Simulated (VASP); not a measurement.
# Cu3N (Pm-3m) in VASP: further runs

One crystal, Cu3N, is run at these levels: LDA, PBEsol, PBE; tasks: relaxation of cell and atoms.

Everything below comes from runs of VASP 6.6.1. Logs are shortened: lines on timing, memory, paths and dates and some standing lists are left out, and cuts for length are marked.

## (1) Starting point

The structure is cubic, space group Pm-3m (No. 221). Conventional cell: a = 3.728 Å, b = 3.728 Å, c = 3.728 Å, α = 90.00°, β = 90.00°, γ = 90.00°. Cu (site symmetry 4/mmm) is surrounded by 2 N at 1.86 Å. Around N (site symmetry m-3m) lie 6 Cu at 1.86 Å.

## (2) Relaxation of cell and atoms, LDA

Contents of INCAR:

```
PREC = Accurate
ENCUT = 600
EDIFF = 1E-7
ISMEAR = 1
SIGMA = 0.1
LREAL = F
LASPH = T
NELM = 80
ALGO = Normal
ISIF = 3
LWAVE = F
LCHARG = F
GGA = CA
IBRION = 2
NSW = 90
EDIFFG = -0.005
```

Contents of KPOINTS:

```
regular mesh
0
Gamma
  10 10 10
```

Contents of POSCAR:

```
Cu3N                                    
1.0
    3.7281581009     -0.0000000000      0.0000000000
   -0.0000000000      3.7281581009     -0.0000000000
   -0.0000000000     -0.0000000000      3.7281581009
  Cu              N             
     3     1
Direct
     0.5000000000000000    0.0000000000000000    0.0000000000000000
     0.0000000000000000    0.5000000000000000    0.0000000000000000
     0.0000000000000000    0.0000000000000000    0.5000000000000000
     0.0000000000000000    0.0000000000000000    0.0000000000000000
```

Potentials or basis: VASP PAW LDA potentials, release 64 (Cu, N).

The run is started by

```
$ cat potpaw_LDA.64/Cu/POTCAR potpaw_LDA.64/N/POTCAR > POTCAR
$ mpirun -np 1 vasp_std > vasp.out
```

OUTCAR:

```text
PREC = Accurate
   ENCUT = 600
   EDIFF = 1E-7
   ISMEAR = 1
   LREAL = F
   LASPH = T
   NELM = 80
   ISIF = 3
   GGA = CA
   IBRION = 2
   NSW = 90
   EDIFFG = -0.005

 ion  position               nearest neighbor table
   1  0.500  0.000  0.000-   4 1.86   4 1.86   2 2.64   3 2.64   2 2.64   2 2.64   3 2.64   3 2.64
                             3 2.64   2 2.64
   2  0.000  0.500  0.000-   4 1.86   4 1.86   1 2.64   3 2.64   1 2.64   3 2.64   3 2.64   3 2.64
                             1 2.64   1 2.64
   3  0.000  0.000  0.500-   4 1.86   4 1.86   1 2.64   1 2.64   2 2.64   2 2.64   2 2.64   2 2.64
                             1 2.64   1 2.64
   4  0.000  0.000  0.000-   1 1.86   2 1.86   3 1.86   3 1.86   2 1.86   1 1.86

  LATTYP: Found a simple cubic cell.
 ALAT       =     3.7281581009

  Lattice vectors:

 A1 = (   3.7281581009,   0.0000000000,   0.0000000000)
 A2 = (   0.0000000000,   3.7281581009,   0.0000000000)
 A3 = (   0.0000000000,   0.0000000000,   3.7281581009)

Analysis of symmetry for initial positions (statically):
=====================================================================
 Subroutine PRICEL returns:
 Original cell was already a primitive cell.

 Routine SETGRP: Setting up the symmetry group for a
 simple cubic supercell.

 Subroutine GETGRP returns: Found 48 space group operations
 (whereof 48 operations were pure point group operations)
 out of a pool of 48 trial point group operations.

The static configuration has the point symmetry O_h .

Analysis of symmetry for dynamics (positions and initial velocities):
=====================================================================
 Subroutine PRICEL returns:
 Original cell was already a primitive cell.

 Routine SETGRP: Setting up the symmetry group for a
 simple cubic supercell.

 Subroutine GETGRP returns: Found 48 space group operations
 (whereof 48 operations were pure point group operations)
 out of a pool of 48 trial point group operations.

The dynamic configuration has the point symmetry O_h .

 Subroutine INISYM returns: Found 48 space group operations
 (whereof 48 operations are pure point group operations),
 and found     1 'primitive' translations

----------------------------------------------------------------------------------------

                                     Primitive cell

  volume of cell :      51.8183

[... 89 lines left out ...]
   LASPH  =      T    aspherical Exc in radial PAW
   ENCUT  =  600.0 eV  44.10 Ry    6.64 a.u.   7.45  7.45  7.45*2*pi/ulx,y,z
   NELM   =     80;   NELMIN=  2; NELMDL= -5     # of ELM steps
   EDIFF  = 0.1E-06   stopping-criterion for ELM
   LREAL  =      F    real-space projection
   EDIFFG = -.5E-02   stopping-criterion for IOM
   NSW    =     90    number of steps for IOM
   IBRION =      2    ionic relax: 0-MD 1-quasi-New 2-CG
   NFREE  =      1    steps in history (QN), initial steepest desc. (CG)
   ISIF   =      3    stress and relaxation
   ISYM   =      2    0-nonsym 1-usesym 2-fastsym
   POTIM  = 0.5000    time-step for ionic-motion
   TEBEG  =    0.0;   TEEND  =   0.0 temperature during run
   PSTRESS=    0.0 pullay stress
   NELECT =      38.0000    total number of electrons
   NUPDOWN=      -1.0000    fix difference up-down
   EMIN   =  10.00;   EMAX   =-10.00  energy-range for DOS
   EFERMI =   0.00;   METHOD = LEGACY
   ISMEAR =     1;   SIGMA  =   0.10  broadening in eV -4-tet -1-fermi 0-gaus
   EFERMI_NEDOS =   21; number of points for ismear=-14 and -15
   IALGO  =     38    algorithm
   IMIX   =      4    mixing-type and parameters
     AMIX     =   0.40;   BMIX     =  1.00
     AMIX_MAG =   1.60;   BMIX_MAG =  1.00
  volume/ion in A,a.u.               =      12.95        87.42
  Fermi-wavevector in a.u.,A,eV,Ry     =   1.476301  2.789805 29.653434  2.179466
  Thomas-Fermi vector in A             =   2.590845
   LORBIT       =      0    0 simple, 1 ext, 2 COOP (PROOUT), +10 PAW based schemes
   GGA     = CA    functional components
   LHFCALC =     F    Hartree Fock is set to
   AEXX    =    0.0000 exact exchange contribution
   IVDW    =     0    specifies the selected vdW correction
   LEPSILON=     F    determine dielectric tensor
   LRPA    =     F    only Hartree local field effects (RPA)
 conjugate gradient relaxation of ions
 non-spin polarized calculation
 Methfessel and Paxton  Order N= 1 SIGMA  =   0.10
  energy-cutoff  :      600.00
  volume of cell :       51.82
 maximum number of plane-waves:      1763
 NGX is ok and might be reduce to    30
   NGX = 15   NGY = 15   NGZ = 15

 number of electron      38.0000067 magnetization

 Free energy of the ion-electron system (eV)
  ---------------------------------------------------
  ext. energy  EPLUGINS =         0.00000000
  ---------------------------------------------------
  free energy    TOTEN  =       -22.17126316 eV

  energy without entropy =      -22.17106670  energy(sigma->0) =      -22.17119768

 E-fermi :   5.4020     XC(G=0): -11.5331

 val. band max:        5.4013760729   @ k =   0.5000   0.5000   0.5000
 cond. band min:       5.4398187471   @ k =   0.5000   0.5000   0.1000
 fundamental gap:      0.0384426743
 Fermi energy:         5.4020412355

 k-point     1 :       0.0000    0.0000    0.0000
  band No.  band energies     occupation
      1     -11.8695      2.00000
      2      -0.3155      2.00000
      3       0.2293      2.00000
      4       0.2293      2.00000
      5       0.2293      2.00000
      6       1.0968      2.00000
[... 613 lines left out ...]
     22      10.5470      0.00000
     23      11.9920      0.00000

 [... further k-points ...]
[... 5 lines left out ...]
  --------------------------------------------------------------------------------------
  -------------------------------------------------------------------------------------
  Total       -0.0073769     -0.0073769     -0.0073769      0.0000000      0.0000000      0.0000000
  in kB       -0.2280869     -0.2280869     -0.2280869      0.0000000      0.0000000      0.0000000
  external PRESSURE =      -0.2280869 kB  Pullay stress =       0.0000000 kB

 VOLUME and BASIS-vectors are now :
 -----------------------------------------------------------------------------
  energy-cutoff  :      600.00
  volume of cell :       51.82
      direct lattice vectors                 reciprocal lattice vectors
     3.728158101  0.000000000  0.000000000     0.268228968  0.000000000  0.000000000
     0.000000000  3.728158101  0.000000000     0.000000000  0.268228968  0.000000000
     0.000000000  0.000000000  3.728158101     0.000000000  0.000000000  0.268228968

 POSITION                                       TOTAL-FORCE (eV/Angst)
 -----------------------------------------------------------------------------------
      1.86408      0.00000      0.00000         0.000000      0.000000      0.000000
      0.00000      1.86408      0.00000         0.000000      0.000000      0.000000
      0.00000      0.00000      1.86408         0.000000      0.000000      0.000000
      0.00000      0.00000      0.00000         0.000000      0.000000      0.000000
 -----------------------------------------------------------------------------------
    total drift:                                0.000000      0.000000      0.000000

  FREE ENERGIE OF THE ION-ELECTRON SYSTEM (eV)
  ---------------------------------------------------
  free  energy   TOTEN  =       -22.1712631650 eV

  energy  without entropy=      -22.1710667024  energy(sigma->0) =      -22.17119768

 reached required accuracy - stopping structural energy minimisation
```

OSZICAR:

```text
N       E                     dE             d eps       ncg     rms          rms(c)
DAV:   1     0.303901746767E+03    0.30390E+03   -0.19627E+04  2584   0.302E+03
DAV:   2     0.111770209974E+02   -0.29272E+03   -0.28537E+03  2576   0.438E+02
DAV:   3    -0.257315048916E+02   -0.36909E+02   -0.35935E+02  3743   0.192E+02
DAV:   4    -0.270950938055E+02   -0.13636E+01   -0.13566E+01  3802   0.400E+01
DAV:   5    -0.271080569402E+02   -0.12963E-01   -0.12960E-01  3905   0.409E+00    0.162E+01
DAV:   6    -0.245516596466E+02    0.25564E+01   -0.53400E+01  3445   0.169E+02    0.993E+00
DAV:   7    -0.221902166479E+02    0.23614E+01   -0.11605E+01  3105   0.912E+01    0.269E+00
DAV:   8    -0.222113507633E+02   -0.21134E-01   -0.91596E-01  3649   0.804E+00    0.147E+00
DAV:   9    -0.221733164057E+02    0.38034E-01   -0.43042E-02  3683   0.349E+00    0.374E-01
DAV:  10    -0.221717761056E+02    0.15403E-02   -0.16189E-02  3708   0.235E+00    0.144E-01
DAV:  11    -0.221713410116E+02    0.43509E-03   -0.31523E-03  4216   0.864E-01    0.537E-02
DAV:  12    -0.221712636413E+02    0.77370E-04   -0.53439E-04  4496   0.267E-01    0.226E-02
DAV:  13    -0.221712633115E+02    0.32975E-06   -0.42444E-05  3665   0.944E-02    0.698E-03
DAV:  14    -0.221712632149E+02    0.96597E-07   -0.36814E-06  3866   0.195E-02    0.233E-03
DAV:  15    -0.221712631650E+02    0.49972E-07   -0.43712E-07  2681   0.134E-02
   1 F= -.22171263E+02 E0= -.22171198E+02  d E =-.221713E+02
```

CONTCAR:

```text
Cu3N
   1.00000000000000
     3.7281581009000000    0.0000000000000000    0.0000000000000000
     0.0000000000000000    3.7281581009000000    0.0000000000000000
     0.0000000000000000    0.0000000000000000    3.7281581009000000
  Cu              N
     3     1
Direct
     0.5000000000000000    0.0000000000000000    0.0000000000000000
     0.0000000000000000    0.5000000000000000    0.0000000000000000
     0.0000000000000000    0.0000000000000000    0.5000000000000000
     0.0000000000000000    0.0000000000000000    0.0000000000000000

  0.00000000E+00  0.00000000E+00  0.00000000E+00
  0.00000000E+00  0.00000000E+00  0.00000000E+00
  0.00000000E+00  0.00000000E+00  0.00000000E+00
  0.00000000E+00  0.00000000E+00  0.00000000E+00
```

It took 39 s on 1 thread of Intel Xeon 6975P-C (Granite Rapids), shared host; peak memory 0.19 GiB.

Results:

```
Free energy             : -22.1713 eV
Pressure after relaxing : 0.0 GPa
Band gap on the k mesh  : none (metal or under the smearing width)
```

Final structure:
```cif
data_structure
_symmetry_space_group_name_H-M 'P 1'
_symmetry_Int_Tables_number 1
_cell_length_a 3.7282
_cell_length_b 3.7282
_cell_length_c 3.7282
_cell_angle_alpha 90.000
_cell_angle_beta 90.000
_cell_angle_gamma 90.000
_cell_volume 51.82
loop_
_atom_site_label
_atom_site_type_symbol
_atom_site_fract_x
_atom_site_fract_y
_atom_site_fract_z
_atom_site_occupancy
Cu1 Cu 0.50000 0.00000 0.00000 1
Cu2 Cu 0.00000 0.50000 0.00000 1
Cu3 Cu 0.00000 0.00000 0.50000 1
N1 N 0.00000 0.00000 0.00000 1
```

Caveat: the relaxation stopped at its first step, so nothing moved; the run has no spin polarisation.

## (3) Relaxation of cell and atoms, PBEsol

This run uses another cell than the first one, of 13.79 Å³/atom, 1.065 times its volume.

Contents of INCAR:

```
  ALGO = Normal
  EDIFF = 1E-6
  EDIFFG = -0.01
  ENCUT = 600
  GGA = PS
  IBRION = 2
  ISIF = 3
  ISMEAR = 1
  LASPH = T
  LCHARG = F
  LREAL = F
  LWAVE = F
  NELM = 80
  NSW = 90
  PREC = Accurate
  SIGMA = 0.1
```

Contents of KPOINTS:

```
k-points
0
Gamma
  10 10 10
```

Contents of POSCAR:

```
Cu3N
1.0
    3.8070000000      0.0000000000      0.0000000000
    0.0000000000      3.8070000000      0.0000000000
    0.0000000000      0.0000000000      3.8070000000
Cu N
3 1
Direct
    0.5000000000      0.0000000000      0.0000000000
    0.0000000000      0.5000000000      0.0000000000
    0.0000000000      0.0000000000      0.5000000000
    0.0000000000      0.0000000000      0.0000000000
```

Potentials or basis: VASP PAW PBE potentials, release 64 (Cu, N).

The run is started by

```
$ cat potpaw_PBE.64/Cu/POTCAR potpaw_PBE.64/N/POTCAR > POTCAR
$ mpirun -np 1 vasp_std > vasp.out
```

It took 4.1 min on 1 thread of Intel Xeon Platinum 8259CL at 2.50GHz (Skylake/Cascade Lake), shared host; peak memory 0.22 GiB.

It converged, with:

```yaml
Free_energy: -20.4420 eV
Relaxed_volume: 13.40 Å³/atom
Relaxed_cell: a = 3.771 Å, b = 3.771 Å, c = 3.771 Å, α = 90.00°, β = 90.00°, γ = 90.00°
Space_group_after_relaxing_to_0.05_Å: Pm-3m (No. 221)
Energy_gained_by_relaxing: 4.4 meV/atom
Ionic_steps: 3
Pressure_after_relaxing: 0.0 GPa
Band_gap_on_the_k_mesh: 0.05 eV, indirect (least direct gap 0.59 eV)
```

Step by step:
```tsv
step	energy change (eV)	largest force (eV/Å)	pressure (GPa)	volume (Å³)
1	0.0000	0.0000	-3.49	55.18
2	-0.0127	0.0000	1.98	52.81
3	-0.0178	0.0000	0.01	53.60
```

Final structure:
```xyz
4
Lattice="3.7705 0.0000 0.0000 0.0000 3.7705 0.0000 0.0000 0.0000 3.7705" Properties=species:S:1:pos:R:3 pbc="T T T"
Cu    1.8853    0.0000    0.0000
Cu    0.0000    1.8853    0.0000
Cu    0.0000    0.0000    1.8853
N     0.0000    0.0000    0.0000
```

Levels at points of the mesh, in eV from the valence-band top:
| k point | band 16 | band 17 | band 18 | band 19 | band 20 | band 21 | band 22 | band 23 |
| --- | --- | --- | --- | --- | --- | --- | --- | --- |
| (0.00, 0.00, 0.00) | -1.91 | -1.91 | -1.91 | -1.86 | 1.08 | 5.39 | 5.39 | 6.62 |
| (0.50, 0.00, 0.00) | -2.28 | -1.91 | -1.48 | -1.48 | 1.65 | 3.34 | 6.95 | 7.23 |
| (0.50, 0.50, 0.00) | -2.23 | -1.12 | -1.12 | -0.73 | 0.05 | 3.67 | 4.89 | 4.89 |
| (0.50, 0.50, 0.50) | -1.95 | 0.00 | 0.00 | 0.00 | 0.65 | 0.65 | 0.65 | 6.06 |

Caveat: the PAW data sets were made with another functional, which shifts forces and pressure a little. A k mesh can miss the band edges.

## (4) Relaxation of cell and atoms, PBEsol

This run uses another cell than the first one, of 13.40 Å³/atom, 1.034 times its volume.

INCAR: that of step 3 with these lines changed.

```diff
@@ -1,4 +1,4 @@
   ALGO = Normal
-  EDIFF = 1E-6
-  EDIFFG = -0.01
+  EDIFF = 1E-7
+  EDIFFG = -0.005
   ENCUT = 600
```

KPOINTS is that of step 3.

Contents of POSCAR:

```
Cu3N                                    
1.0
    3.7705031986      0.0000000000     -0.0000000000
   -0.0000000000      3.7705031986      0.0000000000
    0.0000000000      0.0000000000      3.7705031986
  Cu              N             
     3     1
Direct
     0.5000000000000000    0.0000000000000000    0.0000000000000000
     0.0000000000000000    0.5000000000000000    0.0000000000000000
     0.0000000000000000    0.0000000000000000    0.5000000000000000
     0.0000000000000000    0.0000000000000000    0.0000000000000000
```

The run is started by

```
$ cat potpaw_PBE.64/Cu/POTCAR potpaw_PBE.64/N/POTCAR > POTCAR
$ mpirun -np 1 vasp_std > vasp.out
```

Wall time 2 min (1 thread of Intel Xeon Platinum 8259CL at 2.50GHz (Skylake/Cascade Lake), shared host); peak memory 0.21 GiB.

It converged, with:

```
Free energy             : -20.4407 eV
Pressure after relaxing : 0.0 GPa
Band gap on the k mesh  : 0.05 eV, indirect (least direct gap 0.59 eV)
```

Final structure:
```
Cu N
1.0
     3.77050    0.00000    0.00000
     0.00000    3.77050    0.00000
     0.00000    0.00000    3.77050
Cu N
3 1
Direct
  0.50000 0.00000 0.00000
  0.00000 0.50000 0.00000
  0.00000 0.00000 0.50000
  0.00000 0.00000 0.00000
```

Levels at points of the mesh, in eV from the valence-band top:
| k point | band 16 | band 17 | band 18 | band 19 | band 20 | band 21 | band 22 | band 23 |
| --- | --- | --- | --- | --- | --- | --- | --- | --- |
| (0.00, 0.00, 0.00) | -1.91 | -1.91 | -1.91 | -1.86 | 1.08 | 5.39 | 5.39 | 6.62 |
| (0.50, 0.00, 0.00) | -2.28 | -1.91 | -1.48 | -1.48 | 1.65 | 3.34 | 6.95 | 7.23 |
| (0.50, 0.50, 0.00) | -2.23 | -1.12 | -1.12 | -0.73 | 0.05 | 3.67 | 4.89 | 4.89 |
| (0.50, 0.50, 0.50) | -1.95 | 0.00 | 0.00 | 0.00 | 0.65 | 0.65 | 0.65 | 6.06 |

Caveat: the relaxation stopped at its first step, so nothing moved; the PAW data sets were made with another functional, which shifts forces and pressure a little.

## (5) Relaxation of cell and atoms, PBE

This run uses another cell than the first one, of 13.79 Å³/atom, 1.065 times its volume.

Contents of INCAR:

```
ALGO = Normal
EDIFF = 1E-6
EDIFFG = -0.01
ENCUT = 600
GGA = PE
IBRION = 2
ISIF = 3
ISMEAR = 1
LASPH = True
LCHARG = False
LREAL = False
LWAVE = False
NELM = 80
NSW = 90
PREC = Accurate
SIGMA = 0.1
```

KPOINTS is that of step 4.

Contents of POSCAR:

```
Cu3N
1.0
    3.8070000000      0.0000000000      0.0000000000
    0.0000000000      3.8070000000      0.0000000000
    0.0000000000      0.0000000000      3.8070000000
Cu N
3 1
Direct
    0.5000000000      0.0000000000      0.0000000000
    0.0000000000      0.5000000000      0.0000000000
    0.0000000000      0.0000000000      0.5000000000
    0.0000000000      0.0000000000      0.0000000000
```

The run is started by

```
$ cat potpaw_PBE.64/Cu/POTCAR potpaw_PBE.64/N/POTCAR > POTCAR
$ mpirun -np 1 vasp_std > vasp.out
```

Run time: 77 s. Hardware: 1 thread of Intel Xeon 6975P-C (Granite Rapids), shared host; peak memory 0.22 GiB.

The run converged. Its results:

* Free energy: -18.3916 eV
* Relaxed volume: 14.08 Å³/atom
* Relaxed cell: a = 3.833 Å, b = 3.833 Å, c = 3.833 Å, α = 90.00°, β = 90.00°, γ = 90.00°
* Space group after relaxing (to 0.05 Å): Pm-3m (No. 221)
* Energy gained by relaxing: 2.2 meV/atom
* Ionic steps: 3
* Pressure after relaxing: 0.0 GPa
* Band gap on the k mesh: 0.26 eV, indirect (least direct gap 0.80 eV)

Step by step:
| step | energy change (eV) | largest force (eV/Å) | pressure (GPa) | volume (Å³) |
| --- | --- | --- | --- | --- |
| 1 | 0.0000 | 0.0000 | 2.55 | 55.18 |
| 2 | -0.0064 | 0.0000 | -1.19 | 56.95 |
| 3 | -0.0088 | 0.0000 | -0.04 | 56.32 |

Final structure:
```
CELL_PARAMETERS angstrom
3.83315 0.00000 0.00000
0.00000 3.83315 0.00000
0.00000 0.00000 3.83315
ATOMIC_POSITIONS crystal
Cu 0.50000 0.00000 0.00000
Cu 0.00000 0.50000 0.00000
Cu 0.00000 0.00000 0.50000
N 0.00000 0.00000 0.00000
```

Levels at points of the mesh, in eV from the valence-band top:
```csv
k point,band 15,band 16,band 17,band 18,band 19,band 20,band 21,band 22,band 23
"(0.00, 0.00, 0.00)",-2.29,-1.78,-1.78,-1.78,-1.74,0.96,5.23,5.23,6.59
"(0.50, 0.00, 0.00)",-2.28,-2.12,-1.78,-1.37,-1.37,1.53,3.32,6.68,7.18
"(0.50, 0.50, 0.00)",-2.34,-2.09,-1.04,-1.04,-0.66,0.26,3.51,4.80,4.80
"(0.50, 0.50, 0.50)",-1.82,-1.82,0.00,0.00,0.00,0.88,0.88,0.88,6.15
```

A k mesh can miss the band edges. Zero-point motion and thermal expansion aren't in these numbers.

## (6) Overview

```csv
level,potentials or basis,gap on the mesh (eV),pressure (GPa)
LDA,"VASP PAW LDA potentials, release 64 (Cu, N)",none,0.0
PBEsol,"VASP PAW PBE potentials, release 64 (Cu, N)",0.05,0.0
PBE,"VASP PAW PBE potentials, release 64 (Cu, N)",0.26,0.0
```

Alike in all rows: task relaxation of cell and atoms; no spin polarisation; cell relaxed; k mesh 10 × 10 × 10; cutoff (eV) 600; smearing methfessel-paxton 0.1 eV.

Caveats: the relaxation stopped at its first step, so nothing moved (some runs); the run has no spin polarisation (some runs); the PAW data sets were made with another functional, which shifts forces and pressure a little (some runs).

Total energies depend on the potentials used, so only differences within one code and one set of settings carry meaning.
